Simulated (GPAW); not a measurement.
Write an ASE script for GPAW 26.7.0 that does the following.

```
Task                : relaxation of cell and atoms
Functional          : PBEsol
Dispersion          : D3(BJ)+ATM
Potentials or basis : PAW data sets generated in the run's folder for this functional
Cutoff              : 800 eV
Basis               : pw
k mesh              : 9 × 9 × 9
Occupations         : fermi-dirac, width 0.05 eV
Spin                : collinear spin, ferromagnetic start
Starting moments    : [2.0, 0.0] μB
Maxiter             : 150
Optimizer           : BFGS
Fmax                : 0.02 eV/Å
Max steps           : 60
Convergence         : density=1e-05 forces=0.0001
```

CoO:

```
Co O
1.0
     0.00000    2.13150    2.13150
     2.13150    0.00000    2.13150
     2.13150    2.13150    0.00000
Co O
1 1
Direct
  0.00000 0.00000 0.00000
  0.50000 0.50000 0.50000
```

One way to write it, as run:

run.py

```python
from ase import Atoms
from ase.calculators.mixing import SumCalculator
from ase.filters import FrechetCellFilter
from ase.io import write
from ase.optimize import BFGS
from dftd3.ase import DFTD3
from gpaw import GPAW, PW, setup_paths

setup_paths.insert(0, '.')

atoms = Atoms(['Co', 'O'],
              cell=[[0.0, 2.1315, 2.1315],
                    [2.1315, 0.0, 2.1315],
                    [2.1315, 2.1315, 0.0]],
              scaled_positions=[[0.0, 0.0, 0.0],
                                [0.5, 0.5, 0.5]],
              pbc=True)
atoms.set_initial_magnetic_moments([2.0, 0.0])

calc = GPAW(mode=PW(800),
            xc='PBEsol',
            kpts={'size': (9, 9, 9), 'gamma': True},
            occupations={'name': 'fermi-dirac', 'width': 0.05},
            nbands=17,
            convergence={'density': 1e-05, 'forces': 0.0001},
            maxiter=150,
            txt='gpaw.txt')
atoms.calc = SumCalculator([calc, DFTD3(damping='d3bj', params_tweaks=dict(method='pbesol', atm=True))])
opt = BFGS(FrechetCellFilter(atoms), trajectory='relax.traj', logfile='-')
done = opt.run(fmax=0.02, steps=60)
calc.write('gs.gpw')
write('result.traj', atoms)
print('Converged:', done)
print('Cell:', atoms.cell.cellpar().round(4))
print('Volume:', round(atoms.get_volume(), 4))
print(atoms.get_scaled_positions().round(5))
```

Potentials or basis: PAW data sets generated in the run's folder for this functional, pw.

The run is started by

```sh
$ gpaw-setup -f PBEsol Co O
$ OMP_NUM_THREADS=1 python run.py
```

It gave:

| Property | Result |
| --- | --- |
| Relaxed volume | 9.61 Å³/atom |
| Relaxed cell | a = 3.007 Å, b = 3.007 Å, c = 3.007 Å, α = 60.00°, β = 60.00°, γ = 60.00° |
| Space group after relaxing (to 0.05 Å) | Fm-3m (No. 225) |
| Energy gained by relaxing | 4.4 meV/atom |
| Ionic steps | 6 |
| Pressure after relaxing | -0.1 GPa |
| Band gap on the k mesh | none (metal or under the smearing width) |
| Net moment | 2.93 μB per cell |
| Site moments | Co +2.52; O +0.24 μB |
| Dispersion energy per atom | -0.196 eV |

Caveat: each step starts from the last one's moments, so a moment once lost doesn't come back; the real-space grid changes only in steps as the cell moves; a cell with one magnetic atom can't hold antiferromagnetic order, which such compounds often take; semilocal functionals often make such compounds metallic where correlation or magnetic order opens a gap, which also shifts bond lengths; pairwise dispersion overbinds metals, which lowers pressure and volume.

Run time: 2.1 min on 1 thread of Arm Neoverse V1, with other jobs on the host, peak memory 0.24 GiB.
